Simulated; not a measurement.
Level of theory: DFT PBE, scalar-relativistic, plane waves, PAW. All cells share a 420 eV cutoff and Γ-centred k meshes spaced about 0.3 Å⁻¹ or finer (0.25 for metals, 2π included). No spin polarisation.

A is a structure of Te₂Pt on record, a cell as deposited in COD. B is the lowest cell that a search over 33 trial structures found, relaxed at this level.

A.

```
Te Pt
1.0
     4.01800    0.00000    0.00000
    -2.00900    3.47969    0.00000
     0.00000    0.00000    5.21200
Te Pt
2 1
Cartesian
  0.0000 2.3198 1.3030
  2.0090 1.1599 3.9090
  0.0000 0.0000 0.0000
```

B.

```
Te Pt
1.0
     4.08792    0.00000    0.00000
    -2.04396    3.54024    0.00000
     0.00000    0.00000    5.39430
Te Pt
2 1
Cartesian
  2.0440 1.1801 4.0317
  0.0000 2.3602 1.3626
  0.0000 0.0000 0.0000
```

Question: Relax A in the same way. Is it the structure of B, and which is lower?

Answer: A relaxes into the same structure; its volume changes by 7.2 % to 26.03 Å³/atom. The entry's cell lengths or inner coordinates differ somewhat from later room-temperature determinations. The two are level, and the search found it.

Weakly bound directions are ill-defined at this level, which has no dispersion term. These runs have no spin–orbit coupling, which can matter for Pt and Te. Some structure types and database cells were kept out of the candidates from the start, so a known form may be missing.

Timing: of two of the runs behind this (PBE cell relaxation; inputs of 3 atoms), the shorter took 55 s of wall time and the longer 74 s, on one thread of Intel Xeon at 2.7 GHz. Launch command: `dft run input.yaml --threads 1 --pin off --max-ram 2560MiB --backend cpu --events-out ev --progress --plain --runs-dir out`. The hosts were shared with other jobs. The program was a development build.
